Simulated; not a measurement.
# LuVO₄: gradients before and after relaxing the atoms

Start: an entry of the Crystallography Open Database (COD) (listed for 1273 K), atoms as given.

```
Lu V O
1.0
    -3.52390    3.52390    3.15110
     3.52390   -3.52390    3.15110
     3.52390    3.52390   -3.15110
Lu V O
2 2 8
Cartesian
  0.0000 3.5239 1.5756
  0.0000 0.0000 0.0000
  0.0000 0.0000 3.1511
  3.5239 0.0000 1.5756
  0.0000 1.3264 2.1112
  2.1975 0.0000 0.5357
  3.5239 2.1975 -1.0399
  4.8503 0.0000 0.5357
  3.5239 -1.3264 2.6154
  2.1975 3.5239 1.0399
  3.5239 1.3264 2.6154
  1.3264 0.0000 4.1910
```

Atom numbers follow the list; atoms alike are taken as one site, whose name carries the number of the first.

All values are calculated (DFT, PBE, plane waves and PAW, scalar-relativistic, 420 eV cutoff, Γ-centred 5×5×5 k-points, Fermi–Dirac smearing 0.02 eV), not measured.

The largest force at the start is 1.5 eV/Å. Relaxing the ions at fixed cell moves them by 0.061 Å at most (atom 11, O) and 0.049 Å rms.

```tsv
site	atom	moved (Å)	first shell before	first shell after	V_zz before (10²¹ V/m²)	η before
Lu	1	0.000	8 O at 2.26–2.49 Å	8 O at 2.26–2.44 Å	16.04	0.00
V	3	0.000	4 O at 1.69 Å	4 O at 1.72 Å	-1.79	0.00
O	5	0.061	1 V at 1.69 Å	1 V at 1.72 Å	-2.28	0.57
```

Task: What are V_zz and η after the relaxation?

Result: 

```csv
site,atom,V_zz after,η after,change of V_zz
Lu,1,14.37,0.00,-1.67
V,3,-3.46,0.00,-1.67
O,5,-2.04,0.92,+0.24
```

The largest change of V_zz is on V, from -1.79 to -3.46. In per cent, |V_zz| changes by -10 on Lu, +94 on V, -11 on O (all sites that start above 0.5). Where |V_zz| stays above 0.1, η moves most on O, from 0.57 to 0.92.

Without spin–orbit coupling the gradients at and beside Lu can be off by some per cent, at some sites by more.

Of two timed runs behind this (inputs of 12 atoms), the shorter needed 11 s of wall time and the longer 24 s, on one thread of AMD EPYC 9R45 (Zen 5). Launch command: `dft run input.yaml --threads 1 --pin off --max-ram 2560MiB --backend cpu --events-out ev --progress --plain --runs-dir out`. The hosts were shared with other jobs. The program was a development build.
